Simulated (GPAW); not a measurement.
Runs of GPAW 26.7.0 on CdSe (Cadmoselite). The structure is hexagonal, space group P6_3mc (No. 186). Conventional cell: a = 4.300 Å, b = 4.300 Å, c = 7.020 Å, α = 90.00°, β = 90.00°, γ = 120.00°. Cd (site symmetry 3m) has 4 Se at 2.61 to 2.70 Å as nearest neighbours. Around Se (site symmetry 3m) lie 4 Cd at 2.61 to 2.70 Å. 

| task | level | potentials or basis | cell | k mesh | cutoff (eV) | supercell | supercell k mesh | displacement | relaxed first | ecut relax | gap on the mesh (eV) | pressure (GPa) |
| --- | --- | --- | --- | --- | --- | --- | --- | --- | --- | --- | --- | --- |
| phonons | PW91+D4 | PAW data sets generated in the run's folder for this functional, pw | relaxed | 7 × 7 × 4 | 510 | 1 × 1 × 1 | 7 × 7 × 4 | 0.01 | cell | 600 | 0.58 | 0.0 |
| relaxation of cell and atoms | RPBE | the program's PAW data sets (release 1.2.1) made for this functional, pw | relaxed to -1 GPa | 5 × 5 × 3 | 600 | - | - | - | - | - | 0.56 | -1.1 |
| relaxation of cell and atoms | TASK | GPAW PAW data sets (gpaw-data 1.2.1), pw | relaxed to 2 GPa | 5 × 5 × 3 | 600 | - | - | - | - | - | 1.92 | 2.0 |
| phonons | PBEsol+D4 | PAW data sets generated in the run's folder for this functional, pw | atoms relaxed | 7 × 7 × 4 | 510 | 1 × 1 × 1 | 7 × 7 × 4 | 0.03 | ions | - | (a) | -1.4 |

Alike in all rows: no spin polarisation; smearing fermi-dirac 0.05 eV.

Fill in the values left out.

(a) 0.54.

Caveats: the cutoff is short for stress and forces, so pressures can be off by a GPa or more (some runs); the LO-TO splitting is left out (some runs); the real-space grid changes only in steps as the cell moves (some runs); the PAW data sets were made with another functional, which shifts forces and pressure a little (some runs).

A k mesh can miss the band edges, and the runs leave out spin-orbit coupling on Cd, Se.

Runs at the PBE level aren't shown here.

Wall times: RPBE cell relaxation (4 atoms), 3.2 min; PBEsol+D4 phonon run, 11 min; PW91+D4 phonon run, 21 min; TASK cell relaxation (4 atoms), 22 min. They ran on one thread of Arm Neoverse V2 or Intel Xeon Platinum 8375C (Ice Lake). This isn't a like-for-like benchmark. The hosts were shared with other jobs.
